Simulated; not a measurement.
Fe2Si:

```
CELL_PARAMETERS angstrom
-1.34748 1.34748 4.45257
1.34748 -1.34748 4.45257
1.34748 1.34748 -4.45257
ATOMIC_POSITIONS crystal
Fe 0.66037 0.66037 0.00000
Fe 0.33963 0.33963 0.00000
Si 0.00000 0.00000 0.00000
```

The cell comes from a database or a generator and needn't be the stable form of this composition.

| Quantity | Value |
| --- | --- |
| Program | unnamed code |
| Task | relaxation of cell and atoms |
| Functional | PBEsol |
| Potentials or basis | all-electron LAPW, scalar-relativistic |
| Basis error allowed | 0.002 eV/atom |
| k mesh | 14 × 14 × 14 |
| Occupations | fermi-dirac, width 0.05 eV |
| Spin | collinear spin, ferromagnetic start |
| Starting moments | [3.0, 3.0, 0.0] μB |

At the start: volume 10.78 Å³/atom.

**Question.** How do energy, volume and symmetry change on relaxing?

**Answer.** Over 5 steps the energy falls by 11.3 meV/atom and the volume is 10.38 Å³/atom (-3.7 %); space group I4/mmm (No. 139, to 0.05 Å); moment 2.26 μB per cell.

The path:
```
step  energy change (eV)  largest force (eV/Å)  volume (Å³)
   1              0.0000                0.1191        32.34
   2             -0.0278                0.0413        31.64
   3             -0.0337                0.0143        31.11
   4             -0.0338                0.0013        31.15
   5             -0.0338                0.0013        31.15
```

Final structure:
```yaml
crystal:
  lattice:
    - [-1.33099, 1.33099, 4.39661]
    - [1.33099, -1.33099, 4.39661]
    - [1.33099, 1.33099, -4.39661]
  atoms:
    - { symbol: Fe, position: [0.66135, 0.66135, 0.00000] }
    - { symbol: Fe, position: [0.33865, 0.33865, 0.00000] }
    - { symbol: Si, position: [0.00000, 0.00000, 0.00000] }
```

Cost: the PBEsol cell relaxation behind this (3 atoms in its input) took 2.2 min (wall time) on 4 threads of Arm Neoverse V2, with a peak memory of 1.5 GiB. Command: `dft run input.yaml --threads 4 --pin off --max-ram 12288MiB --backend cpu --events-out ev --progress --plain --runs-dir out`. The host was shared with other jobs. The program was a development build.
